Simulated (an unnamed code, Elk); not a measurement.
## Ge: Kohn–Sham core eigenvalues

```
Ge
1.0
     3.99759    0.00000    0.00000
    -1.99879    3.46201    0.00000
     0.00000    0.00000    6.59938
Ge
4
Direct
  0.66667 0.33333 0.06290
  0.33333 0.66667 0.56290
  0.66667 0.33333 0.43710
  0.33333 0.66667 0.93710
```

Atoms are numbered in the order listed.

Structure from Materials Project entry mp-1007760 (possibly hypothetical), not relaxed further.

Method: DFT, PBE, all-electron APW+lo, Dirac cores, scalar-relativistic bands in Elk 11.2.3 with local patches.

Sampling and basis: a Γ-centred 10×10×5 k mesh, Fermi–Dirac smearing of 0.0272 eV, R·Kmax = 8 on the mean sphere radius, lmax = 10, no spin polarisation; the unnamed code's LAPW agrees with Elk's plain run of this crystal in finding no gap (where the two part, Elk's levels and gaps are left out).

Levels are Kohn–Sham eigenvalues in eV below the Fermi level. Cores are solved by the Dirac equation on point nuclei, without Breit or QED terms; the bands are scalar-relativistic. These are initial-state values: measured binding energies are usually larger (except deep s levels of the heaviest atoms), while splittings and shifts carry over better.

(1) List the core levels of Ge1.

(2) What are the spin–orbit splittings of the core shells of Ge1?

Shifts from these values (positive: deeper below the Fermi level) under changes of the run:

```
               change  Ge1 1s (eV)  Ge1 3p3/2 (eV)
volume scaled by 0.94        +0.16           +0.19
volume scaled by 0.98        +0.08           +0.09
volume scaled by 1.04        -0.08           -0.10
volume scaled by 0.96        +0.12           +0.15
volume scaled by 0.99        +0.05           +0.05
volume scaled by 1.02        -0.06           -0.06
volume scaled by 1.06        -0.10           -0.13
```

Answers

(1) 1s 10953.2, 2s 1366.60, 2p1/2 1215.01, 2p3/2 1183.14, 3s 163.82, 3p1/2 113.86, 3p3/2 109.58.

(2) 2p 31.9 eV, 3p 4.3 eV.

Wall time of the runs with 4 atoms in the input: unnamed code, 3.5 min. They ran on one thread of various Arm Neoverse and Intel Xeon processors. The hosts were shared, and the unnamed code was a development build.
